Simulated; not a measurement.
# TaSe2 under changes of volume

One of the cells (23.469 Å³/atom); the others are scaled copies at fixed shape and fractional positions:

```
CELL_PARAMETERS angstrom
3.50985 0.00000 0.00000
-1.75492 3.03962 0.00000
0.00000 0.00000 6.59960
ATOMIC_POSITIONS crystal
Ta 0.00000 0.00000 0.00000
Se 0.33333 0.66667 0.24661
Se 0.66667 0.33333 0.75339
```

The cell is a database's computed one.

- Program: an electronic-structure code
- Functional: PBEsol
- Potentials or basis: all-electron LAPW, scalar-relativistic
- Cutoff: 295 eV (chosen from the basis error)
- Basis error allowed: 0.001 eV/atom
- k mesh: 9 × 9 × 4
- Occupations: fermi-dirac, width 0.05 eV
- Spin: no spin polarisation

```tsv
volume (Å³/atom)	energy over the lowest point (meV/atom)	pressure (GPa)	largest force (eV/Å)
22.061	10.14	4.2	0.994
22.531	1.60	1.7	0.646
23.000	0.00	-0.5	0.324
23.469	4.66	-2.6	0.026
23.939	?	?	?
24.408	30.36	-6.0	0.506
24.878	50.31	-7.5	0.744
```

Task: What does the run at 23.939 Å³/atom give?

Result: Energy over the lowest point 14.97 meV/atom; pressure -4.4 GPa; largest force 0.250 eV/Å.

Worked out: A Birch-Murnaghan fit of order 3 (a polynomial in V^(-2/3)) to the other rows has its minimum at 22.88 Å³/atom with B0 = V·E''(V) = 107 GPa and B' = 4.2 at fixed shape and positions, which overstates the stiffness. It gives 14.99 meV/atom at 23.939 Å³/atom, against the run's 14.97, and -dE/dV = -4.4 GPa, against -4.4.

Energies are extrapolated to zero smearing.

Caveats: this functional lacks dispersion, which binds the layers, so the pressure and a relaxed spacing across them are unreliable.

Time and hardware: 7 timed runs behind this (PBEsol single point; inputs of 3 atoms) took 22 to 24 s of wall time each (median 23 s), on 2 threads of AMD EPYC 7R43 (Zen 3). Launch command: `dft run input.yaml --threads 2 --pin off --max-ram 8192MiB --backend cpu --events-out ev --progress --plain --runs-dir out`. The hosts were shared with other jobs. The program was a development build.
